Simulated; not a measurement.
Crystal: CrBr2.

```
Br Cr
1.0
     3.74467   -1.83106    0.00000
     3.74467    1.83106    0.00000
    -0.72685    0.00000    6.46595
Br Cr
2 1
Cartesian
  2.0956 0.0000 4.9579
  4.6669 0.0000 1.5080
  0.0000 0.0000 0.0000
```

The cell is a database's computed one.

Base run:

| Quantity | Value |
| --- | --- |
| Program | unnamed code |
| Functional | PBEsol |
| Potentials or basis | built-in PAW |
| Cutoff | 420 eV (not typed: the program's choice for these potentials) |
| k mesh | 8 × 8 × 4 |
| Occupations | fermi-dirac, width 0.05 eV |
| Spin | collinear spin, ferromagnetic start |
| Starting moments | [0.0, 0.0, 3.0] μB |
| Hubbard terms | Cr d U = 2 eV |

Its results: band gap on the k mesh 1.16 eV, indirect (least direct gap 1.38 eV); pressure -1.5 GPa; net moment 4.00 μB per cell; site moments Br -0.04; Cr +3.56 μB; largest force 0.225 eV/Å.

Task: After a change of settings the same cell gave: band gap on the k mesh 2.42 eV, indirect (least direct gap 2.59 eV); pressure 1.0 GPa; net moment 4.00 μB per cell; site moments Br -0.08; Cr +3.64 μB; largest force 0.292 eV/Å. Which change was it?
A. hubbard terms from Cr d U = 2 eV to Cr d U = 6 eV
B. hubbard terms from Cr d U = 2 eV to none; hubbard projectors from ortho-atomic (the default) to none
C. hubbard terms from Cr d U = 2 eV to Cr d U = 8 eV

Result: C.

Caveats: the magnetic or orbital state may not be the lowest; this functional lacks dispersion, which binds the layers, so the pressure and a relaxed spacing across them are unreliable; the PAW data sets come from PBE, with cores solved anew for the run's functional, which leaves a small shift of forces and pressure; the density of states is complete only up to the lowest level of the last band computed.

Run times: 8 timed runs behind this (inputs of 3 atoms) needed 15 to 50 s of wall time each (median 22 s), on 2 threads of Intel Xeon Platinum 8488C (Sapphire Rapids). Launch command: `dft run input.yaml --threads 2 --pin off --max-ram 5632MiB --backend cpu --events-out ev --progress --plain --runs-dir out`. The hosts were shared with other jobs. The program was a development build.
